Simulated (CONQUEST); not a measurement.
# HgI2 (Cmc2_1) in CONQUEST: reference runs

How does HgI2 come out in PBEsol? The cell is run as given and disturbed.

Everything below comes from runs of CONQUEST 1.3. Logs are shortened: lines on timing, memory, paths and dates and some standing lists are left out, and cuts for length are marked.

## (1) Starting point

The structure is orthorhombic, space group Cmc2_1 (No. 36). The conventional cell has a = 4.734 Å, b = 7.408 Å, c = 13.943 Å, α = 90.00°, β = 90.00°, γ = 90.00°. Hg (site symmetry m) has 2 I at 2.63 Å as nearest neighbours. I (site symmetry m) is surrounded by 1 Hg at 2.63 Å. Around I (site symmetry m) lie 1 Hg at 2.63 Å.

## (2) Single point, PBEsol

Contents of Conquest_input:

```
IO.Title HgI2
IO.Coordinates coords.dat
IO.FractionalAtomicCoords T
IO.Iprint 2
IO.Iprint_init 1
General.NumberOfSpecies 2
General.PseudopotentialType hamann
AtomMove.TypeOfRun static
AtomMove.FullStress T
Grid.GridCutoff 120
DM.SolutionMethod diagon
Diag.MPMesh T
Diag.GammaCentred T
Diag.MPMeshX 6
Diag.MPMeshY 4
Diag.MPMeshZ 2
Diag.kT 0.00183747
minE.SCTolerance 1e-6
SC.MaxIters 100
IO.AtomChargeOutput T
SC.KerkerPreCondition T
SC.KerkerFactor 0.3
SC.LinearMixingFactor 0.3
IO.DumpChargeDensity T
IO.DumpESPot T
%block ChemicalSpeciesLabel
1 200.590 Hg
2 126.900 I
%endblock
```

Contents of coords.dat:

```
    8.9452075835     0.0000000000     0.0000000000
    0.0000000000    13.9996580491     0.0000000000
    0.0000000000     0.0000000000    26.3484513557
12
  0.0000000000   0.3414000000   0.4961000000 1 T T T
  0.5000000000   0.8414000000   0.4961000000 1 T T T
  0.0000000000   0.6586000000   0.9961000000 1 T T T
  0.5000000000   0.1586000000   0.9961000000 1 T T T
  0.0000000000   0.5931000000   0.6289000000 2 T T T
  0.5000000000   0.0931000000   0.6289000000 2 T T T
  0.0000000000   0.4069000000   0.1289000000 2 T T T
  0.5000000000   0.9069000000   0.1289000000 2 T T T
  0.0000000000   0.0894000000   0.3632000000 2 T T T
  0.5000000000   0.5894000000   0.3632000000 2 T T T
  0.0000000000   0.9106000000   0.8632000000 2 T T T
  0.5000000000   0.4106000000   0.8632000000 2 T T T
```

Potentials or basis: PseudoDojo NC PBEsol, DZP, grid cutoff 120 Ha.

On the command line:

```console
OMP_NUM_THREADS=1 Conquest
```

Output:

```text
Simulation cell dimensions:     8.9452 a0 x    13.9997 a0 x    26.3485 a0

      Atomic coordinates (a0)
         Atom         X         Y         Z  Species
            1    0.0000    4.7795   13.0715        1
            2    4.4726   11.7793   13.0715        1
            3    0.0000    9.2202   26.2457        1
            4    4.4726    2.2203   26.2457        1
            5    0.0000    8.3032   16.5705        2
            6    4.4726    1.3034   16.5705        2
            7    0.0000    5.6965    3.3963        2
            8    4.4726   12.6963    3.3963        2
            9    0.0000    1.2516    9.5698        2
           10    4.4726    8.2514    9.5698        2
           11    0.0000   12.7481   22.7440        2
           12    4.4726    5.7483   22.7440        2

         Monkhorst-Pack mesh:   6 x   4 x   2 gamma-centred
        This calculation includes non-local pseudopotentials,
         with a maximum core radius of      6.54087044

    Job title: HgI2
    Job to be run: static calculation

[... 5 lines left out ...]
      Using Fermi-Dirac smearing

    Integration grid size:     48 x   72 x  144

    Integration grid spacing:  0.186 a0 x 0.194 a0 x 0.183 a0

    Number of species:  2
    --------------------------------------------------------
    |   #  mass (au)  Charge (e)  SF Rad (a0)  NSF  Label  |
    --------------------------------------------------------
    |   1    200.590      20.000        6.805   19  Hg     |
    |   2    126.900       7.000        6.805   13  I      |
    --------------------------------------------------------
          SCF tolerance:                 0.00000100
          SCF iterations:               100

    LibXC version:  6. 2. 2
    Using the GGA functional Perdew, Burke & Ernzerhof SOL
    Using the GGA functional Perdew, Burke & Ernzerhof SOL

           radial cut-off to be used is taken to be max PAO cut-off radius for this species:    6.540870

           greatest ang. mom. for making density from PAOs:  2

           radial cut-off to be used is taken to be max PAO cut-off radius for this species:    6.503269

           greatest ang. mom. for making density from PAOs:  2
    Minimum blocs/proc is     7776. Maximum blocs/proc is     7776
    set_atom_dens: In set_atomic_density, electrons :     136.000000000000
 matrix_size & matrix_size_padH =          180         180

    Screened ion int: energy:    -604.932424709591 Ha

    new_SC_potl: Starting.  Tolerance:  0.10000E-05

    PulayMixSC: Starting Pulay mixing, A_up =  0.300 A_dn =  0.300
    PulayMixSC: Spin non-polarised calculation.
    PulayMixSC: with Kerker preconditioning, q0 =  0.300
          Harris-Foulkes Energy            :      -769.893659458072534 Ha
          (TS=0 as O(N) or entropic contribution is negligible)
          DFT Total Energy                 :      -769.654642664350831 Ha
          Total number of electrons        :       136.000000000005173
    PulayMixSC: Pulay iteration     1 residual:              0.11027E-02
          Harris-Foulkes Energy            :      -769.870076407931492 Ha
          (TS=0 as O(N) or entropic contribution is negligible)
          DFT Total Energy                 :      -769.690715562952505 Ha
          Total number of electrons        :       136.000063290520785
    PulayMixSC: Pulay iteration     2 residual:              0.91379E-03
          Harris-Foulkes Energy            :      -769.811911056750660 Ha
          (TS=0 as O(N) or entropic contribution is negligible)
          DFT Total Energy                 :      -769.777154120802493 Ha
          Total number of electrons        :       136.000270897688893
    PulayMixSC: Pulay iteration     3 residual:              0.40480E-03
          Harris-Foulkes Energy            :      -769.797403614599489 Ha
          (TS=0 as O(N) or entropic contribution is negligible)
          DFT Total Energy                 :      -769.794264220274158 Ha
          Total number of electrons        :       136.000206931696567
    PulayMixSC: Pulay iteration     4 residual:              0.18626E-03
          Harris-Foulkes Energy            :      -769.796994067110290 Ha
          (TS=0 as O(N) or entropic contribution is negligible)
          DFT Total Energy                 :      -769.794484411018516 Ha
          Total number of electrons        :       136.000169005854531
    PulayMixSC: Pulay iteration     5 residual:              0.13280E-03
          Harris-Foulkes Energy            :      -769.796515364296511 Ha
          (TS=0 as O(N) or entropic contribution is negligible)
          DFT Total Energy                 :      -769.796080852123282 Ha
          Total number of electrons        :       136.000227755639372
    PulayMixSC: Pulay iteration     6 residual:              0.66497E-04
          Harris-Foulkes Energy            :      -769.796654328993100 Ha
          (TS=0 as O(N) or entropic contribution is negligible)
          DFT Total Energy                 :      -769.796291378811816 Ha
          Total number of electrons        :       136.000225575042037
    PulayMixSC: Pulay iteration     7 residual:              0.56087E-04
          Harris-Foulkes Energy            :      -769.796788430852530 Ha
          (TS=0 as O(N) or entropic contribution is negligible)
          DFT Total Energy                 :      -769.796614973071883 Ha
          Total number of electrons        :       136.000197916932962
    PulayMixSC: Pulay iteration     8 residual:              0.30884E-04
          Harris-Foulkes Energy            :      -769.796848135884716 Ha
          (TS=0 as O(N) or entropic contribution is negligible)
          DFT Total Energy                 :      -769.796661121221860 Ha
          Total number of electrons        :       136.000213419408652
    PulayMixSC: Pulay iteration     9 residual:              0.22450E-04
          Harris-Foulkes Energy            :      -769.796840198662039 Ha
          (TS=0 as O(N) or entropic contribution is negligible)
          DFT Total Energy                 :      -769.796691465836489 Ha
          Total number of electrons        :       136.000215067092569
    PulayMixSC: Pulay iteration    10 residual:              0.20171E-04
          Harris-Foulkes Energy            :      -769.796806383890498 Ha
          GroundState Energy (E-(1/2)TS)   :      -769.796806403906317 Ha
          Free Energy (E-TS)               :      -769.796806423922135 Ha
          DFT Total Energy                 :      -769.796810064367151 Ha
          Total number of electrons        :       136.000207878087252
    PulayMixSC: Pulay iteration    11 residual:              0.80151E-05
          Harris-Foulkes Energy            :      -769.796808859604653 Ha
          GroundState Energy (E-(1/2)TS)   :      -769.796808879630476 Ha
          Free Energy (E-TS)               :      -769.796808899656298 Ha
          DFT Total Energy                 :      -769.796811675974141 Ha
          Total number of electrons        :       136.000209655519427
    PulayMixSC: Pulay iteration    12 residual:              0.73113E-05
          Harris-Foulkes Energy            :      -769.796817594147797 Ha
          GroundState Energy (E-(1/2)TS)   :      -769.796817614164411 Ha
          Free Energy (E-TS)               :      -769.796817634180911 Ha
          DFT Total Energy                 :      -769.796818053296533 Ha
          Total number of electrons        :       136.000222610454927
    PulayMixSC: Pulay iteration    13 residual:              0.27181E-05
          Harris-Foulkes Energy            :      -769.796817707420814 Ha
          GroundState Energy (E-(1/2)TS)   :      -769.796817727425946 Ha
          Free Energy (E-TS)               :      -769.796817747431078 Ha
          DFT Total Energy                 :      -769.796818207687011 Ha
          Total number of electrons        :       136.000220220880180
    PulayMixSC: Pulay iteration    14 residual:              0.23522E-05
          Harris-Foulkes Energy            :      -769.796818322499689 Ha
          GroundState Energy (E-(1/2)TS)   :      -769.796818342414440 Ha
          Free Energy (E-TS)               :      -769.796818362329304 Ha
          DFT Total Energy                 :      -769.796818469273376 Ha
          Total number of electrons        :       136.000208216109030
    PulayMixSC: Pulay iteration    15 residual:              0.10027E-05
          Harris-Foulkes Energy            :      -769.796818506794125 Ha
          GroundState Energy (E-(1/2)TS)   :      -769.796818526645325 Ha
          Free Energy (E-TS)               :      -769.796818546496411 Ha
          DFT Total Energy                 :      -769.796818414644349 Ha
          Total number of electrons        :       136.000211346707061
    PulayMixSC: Pulay iteration    16 residual:              0.77815E-06
    PulayMixSC: Reached SCF tolerance of  0.77815E-06 after     16 iterations
      | Number of electrons      =       136.000211
      |* band energy as 2Tr[K.H] =      -135.654129460844416 Ha
      |  screened ion-ion energy =      -604.932424709590805 Ha
      |  Ha correction           =         5.774716794682235 Ha
      |  XC correction           =       -34.985121420645797 Ha
      | GS Energy as E-(1/2)TS   =      -769.796818526645325 Ha
      | Free Energy as E-TS      =      -769.796818546496411 Ha
      |* Harris-Foulkes energy   =      -769.796818506794125 Ha
      |* DFT total energy        =      -769.796818414644349 Ha
      |  estimated accuracy      =        -0.000000092149776 Ha

    force: Forces on atoms (Ha/a0)
    force:  Atom   X              Y              Z
    force:     1   0.0000000000  -0.0002407043  -0.0002024956
    force:     2  -0.0000000000  -0.0002407043  -0.0002024956
    force:     3  -0.0000000000   0.0002407043  -0.0002024956
    force:     4  -0.0000000000   0.0002407043  -0.0002024956
    force:     5  -0.0000000000   0.0079113415   0.0064930913
    force:     6   0.0000000000   0.0079113415   0.0064930913
    force:     7   0.0000000000  -0.0079113415   0.0064930913
    force:     8   0.0000000000  -0.0079113415   0.0064930913
    force:     9  -0.0000000000  -0.0069872166  -0.0064229974
    force:    10   0.0000000000  -0.0069872166  -0.0064229974
    force:    11  -0.0000000000   0.0069872166  -0.0064229974
    force:    12   0.0000000000   0.0069872166  -0.0064229974

    force: Maximum force :        0.00791134(Ha/a0) on atom         8 in y direction
    force: Force Residual:        0.00806070 Ha/a0
    force: Total stress:          0.86799696     0.00000000    -0.00000000 GPa
                             0.00000000    -1.01327610     0.00000000
                            -0.00000000     0.00000000    -0.77915059
    force: Average pressure:      0.30814324 GPa

    force: Finished force
    get_E_and_F: Change in energy during last step of electronic optimisation: -0.18429E-06

    BIBLIOGRAPHY: Please consider citing the following references in the conquest.bib file

    CONQUEST:         Bowler2002pt, Miyazaki2004, Nakata2020
    Basis:            Bowler2019
    DM:               Bowler:2006xr
    Pseudopotentials: Hamann2013, Bowler2019
    XC references from LibXC:
```

It took 4.1 min on 1 thread of Intel Xeon at 2.50GHz (Skylake/Cascade Lake), shared host; peak memory 1.4 GiB.

Results:

* Free energy: -20947.2386 eV
* Pressure: 0.3 GPa
* Largest force: 0.526 eV/Å
* Band gap on the k mesh: 1.97 eV
* Mulliken charges: Hg +0.25; I -0.13, -0.12 e

Forces in eV/Å, atoms in the order of the input:
```
Hg   0.000 -0.012 -0.010
Hg   0.000 -0.012 -0.010
Hg   0.000  0.012 -0.010
Hg   0.000  0.012 -0.010
I    0.000  0.407  0.334
I    0.000  0.407  0.334
I    0.000 -0.407  0.334
I    0.000 -0.407  0.334
I    0.000 -0.359 -0.330
I    0.000 -0.359 -0.330
I    0.000  0.359 -0.330
I    0.000  0.359 -0.330
```

Stress tensor (GPa, compression positive):
```
-0.87  0.00  0.00
 0.00  1.01  0.00
 0.00  0.00  0.78
```

Caveat: Mulliken charges move with the basis; the box holds several primitive cells, so bands are folded and the points are those of the box's own zone; spin-orbit coupling is left out, which moves the levels of the heavy elements; this functional lacks dispersion, which binds the layers, so the pressure and a relaxed spacing across them are unreliable; the basis of atomic orbitals isn't converged, which shifts pressures, moduli and gaps. A k mesh can miss the band edges.

## (3) Single point, PBEsol (atoms moved at random, drawn with an rms of 0.05 Å)

Edit Conquest_input of step 2 so:

```diff
@@ -23,4 +23,2 @@
 SC.LinearMixingFactor 0.3
-IO.DumpChargeDensity T
-IO.DumpESPot T
 %block ChemicalSpeciesLabel
```

Contents of coords.dat:

```
    8.9452075835     0.0000000000     0.0000000000
    0.0000000000    13.9996580491     0.0000000000
    0.0000000000     0.0000000000    26.3484513557
12
  0.4910195000   0.8396755000   0.4991690000 1 T T T
  0.9910195000   0.3396755000   0.4991690000 1 T T T
  0.0024930000   0.6649710000   0.9958400000 1 T T T
  0.5024930000   0.1649710000   0.9958400000 1 T T T
  0.0058250000   0.5884330000   0.6287010000 2 T T T
  0.5058250000   0.0884330000   0.6287010000 2 T T T
  0.0065590000   0.4062050000   0.1281690000 2 T T T
  0.5065590000   0.9062050000   0.1281690000 2 T T T
  0.4939120000   0.5809760000   0.3632000000 2 T T T
  0.9939120000   0.0809760000   0.3632000000 2 T T T
  0.0036770000   0.9073700000   0.8617650000 2 T T T
  0.5036770000   0.4073700000   0.8617650000 2 T T T
```

Potentials or basis: PseudoDojo NC PBEsol, DZP, grid cutoff 120 Ha.

On the command line:

```console
OMP_NUM_THREADS=1 Conquest
```

Output:

```text
Simulation cell dimensions:     8.9452 a0 x    13.9997 a0 x    26.3485 a0

      Atomic coordinates (a0)
         Atom         X         Y         Z  Species
            1    4.3923   11.7552   13.1523        1
            2    8.8649    4.7553   13.1523        1
            3    0.0223    9.3094   26.2388        1
            4    4.4949    2.3095   26.2388        1
            5    0.0521    8.2379   16.5653        2
            6    4.5247    1.2380   16.5653        2
            7    0.0587    5.6867    3.3771        2
            8    4.5313   12.6866    3.3771        2
            9    4.4181    8.1335    9.5698        2
           10    8.8907    1.1336    9.5698        2
           11    0.0329   12.7029   22.7062        2
           12    4.5055    5.7030   22.7062        2

         Monkhorst-Pack mesh:   6 x   4 x   2 gamma-centred
        This calculation includes non-local pseudopotentials,
         with a maximum core radius of      6.54087044

    Job title: HgI2
    Job to be run: static calculation

[... 5 lines left out ...]
      Using Fermi-Dirac smearing

    Integration grid size:     48 x   72 x  144

    Integration grid spacing:  0.186 a0 x 0.194 a0 x 0.183 a0

    Number of species:  2
[... 116 lines left out ...]
          Harris-Foulkes Energy            :      -769.793953794866979 Ha
          (TS=0 as O(N) or entropic contribution is negligible)
          DFT Total Energy                 :      -769.793950670115464 Ha
          Total number of electrons        :       136.000191037305370
    PulayMixSC: Pulay iteration    18 residual:              0.11128E-05
          Harris-Foulkes Energy            :      -769.793953695502978 Ha
          (TS=0 as O(N) or entropic contribution is negligible)
          DFT Total Energy                 :      -769.793951056851938 Ha
          Total number of electrons        :       136.000190920712242
    PulayMixSC: Pulay iteration    19 residual:              0.10319E-05
          Harris-Foulkes Energy            :      -769.793953570940971 Ha
          (TS=0 as O(N) or entropic contribution is negligible)
          DFT Total Energy                 :      -769.793951701943456 Ha
          Total number of electrons        :       136.000192405051536
    PulayMixSC: Pulay iteration    20 residual:              0.88164E-06
    PulayMixSC: Reached SCF tolerance of  0.88164E-06 after     20 iterations
      | Number of electrons      =       136.000192
      |* band energy as 2Tr[K.H] =      -135.658679523732360 Ha
      |  screened ion-ion energy =      -604.930784708928968 Ha
      |  Ha correction           =         5.781193650354053 Ha
      |  XC correction           =       -34.985692861934481 Ha
      |* Harris-Foulkes energy   =      -769.793953570940971 Ha
      |* DFT total energy        =      -769.793951701943456 Ha
      |  estimated accuracy      =        -0.000001868997515 Ha

    force: Forces on atoms (Ha/a0)
    force:  Atom   X              Y              Z
    force:     1  -0.0003827470  -0.0141787313  -0.0159961465
    force:     2  -0.0003827470  -0.0141787313  -0.0159961465
    force:     3   0.0000138636  -0.0085181113   0.0094934191
    force:     4   0.0000138636  -0.0085181113   0.0094934191
    force:     5   0.0001229315   0.0149135134   0.0144143423
    force:     6   0.0001229315   0.0149135134   0.0144143423
    force:     7  -0.0001745916  -0.0042413720   0.0022873872
    force:     8  -0.0001745916  -0.0042413720   0.0022873872
    force:     9   0.0002415008   0.0002202309   0.0017513071
    force:    10   0.0002415008   0.0002202309   0.0017513071
    force:    11   0.0000759028   0.0117356927  -0.0119567058
    force:    12   0.0000759028   0.0117356927  -0.0119567058

    force: Maximum force :        0.01599615(Ha/a0) on atom         1 in z direction
    force: Force Residual:        0.01503920 Ha/a0
    force: Total stress:          0.86056246    -0.03708683    -0.00056654 GPa
                            -0.03708683    -1.06239101     0.08136700
                            -0.00056654     0.08136700    -0.87034875
    force: Average pressure:      0.35739244 GPa

    force: Finished force
    get_E_and_F: Change in energy during last step of electronic optimisation:  0.12456E-06

    BIBLIOGRAPHY: Please consider citing the following references in the conquest.bib file

    CONQUEST:         Bowler2002pt, Miyazaki2004, Nakata2020
    Basis:            Bowler2019
    DM:               Bowler:2006xr
    Pseudopotentials: Hamann2013, Bowler2019
    XC references from LibXC:
```

It took 4.7 min on 1 thread of Intel Xeon at 2.50GHz (Skylake/Cascade Lake), shared host; peak memory 1.4 GiB.

What came out:

| Item | Value |
| --- | --- |
| Free energy | -20947.1606 eV |
| Pressure | 0.4 GPa |
| Largest force | 1.099 eV/Å |
| Band gap on the k mesh | 1.94 eV |
| Mulliken charges | Hg +0.25; I -0.12, -0.13, -0.14 e |

Forces in eV/Å, atoms in the order of the input:
```
Hg  -0.020 -0.729 -0.823
Hg  -0.020 -0.729 -0.823
Hg   0.001 -0.438  0.488
Hg   0.001 -0.438  0.488
I    0.006  0.767  0.741
I    0.006  0.767  0.741
I   -0.009 -0.218  0.118
I   -0.009 -0.218  0.118
I    0.012  0.011  0.090
I    0.012  0.011  0.090
I    0.004  0.603 -0.615
I    0.004  0.603 -0.615
```

Stress tensor (GPa, compression positive):
```
-0.86  0.04  0.00
 0.04  1.06 -0.08
 0.00 -0.08  0.87
```

Levels at points of the mesh, in eV from the valence-band top:
```tsv
k point	band 66	band 67	band 68	band 69	band 70	band 71
(0.00, 0.00, 0.00)	-0.11	-0.06	-0.04	1.94	2.20	2.27
```

Caveat: Mulliken charges move with the basis; the box holds several primitive cells, so bands are folded and the points are those of the box's own zone; spin-orbit coupling is left out, which moves the levels of the heavy elements; the basis of atomic orbitals isn't converged, which shifts pressures, moduli and gaps. A k mesh can miss the band edges.
